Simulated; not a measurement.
Method: DFT PBE, scalar-relativistic, plane waves, PAW. All cells share a 420 eV cutoff and Γ-centred k meshes spaced at most about 0.3 Å⁻¹ (about 0.25 or finer for metals, 2π included). No spin polarisation.

All energies are static (0 K, no zero-point motion).

Question: Order these relaxed structures of Ti₃Al by energy, lowest first, with the energy over the lowest of them.
A. Space group Pm-3m (No. 221), cubic, a = 4.051 Å. Around Ti lie 4 Al at 2.86 Å and 8 Ti at 2.86 Å; around Al lie 12 Ti at 2.86 Å.
B. Space group P-62m (No. 189), hexagonal, a = 4.773 Å, c = 4.406 Å. Ti is surrounded by 6 Ti at 2.73–2.81 Å and 2 Al at 2.74 Å; Al has 6 Ti at 2.74 Å.
C. Space group Pm-3n (No. 223), cubic, a = 5.119 Å. Ti has 2 Ti at 2.56 Å, 4 Al at 2.86 Å and 8 Ti at 3.13 Å; Al is surrounded by 12 Ti at 2.86 Å.
D. Space group P6_3/mmc (No. 194), hexagonal, a = 5.755 Å, c = 4.654 Å. Ti has 8 Ti at 2.82–2.93 Å and 4 Al at 2.84–2.88 Å; Al is surrounded by 12 Ti at 2.84–2.88 Å.
E. Space group P-6m2 (No. 187), hexagonal, a = 2.930 Å, c = 9.232 Å. Around Ti on a site of symmetry -6m2 lie 12 Ti at 2.86–2.93 Å; Ti on a site of symmetry 3m has 9 Ti at 2.86–2.93 Å and 3 Al at 2.87 Å; around Al lie 6 Ti at 2.87 Å and 6 Al at 2.93 Å.

Answer: D (0 meV/atom), A (18 meV/atom), C (62 meV/atom), E (151 meV/atom), B (957 meV/atom). Forms: D Ni3Sn (D0_19) type, P6_3/mmc; A Cu3Au (L1_2) type, Pm-3m; C A15 type, Pm-3n; E P-6m2; B P-62m. Counting all near atoms (those within 1.25 times the shortest distance at each site; a plus sign parts nearer from farther groups): D has Ti 12, Al 12; A has Ti 12, Al 12; C has Ti 2+12, Al 12; E has Ti 12, Al 12; B has Ti 8, Al 6. Origin: A, B and C, invented; D, reached from a cell as deposited in COD, among other starts; E, reached from a Materials Project cell. Shaken at random and relaxed again, A came back. Shaken at random and relaxed again, E came back.

The k mesh leaves some 4 meV/atom of noise in the energy of each metallic cell. Cells without such a test can be saddle points. Some candidate types were left out of the draw beforehand, so a known form may be missing.
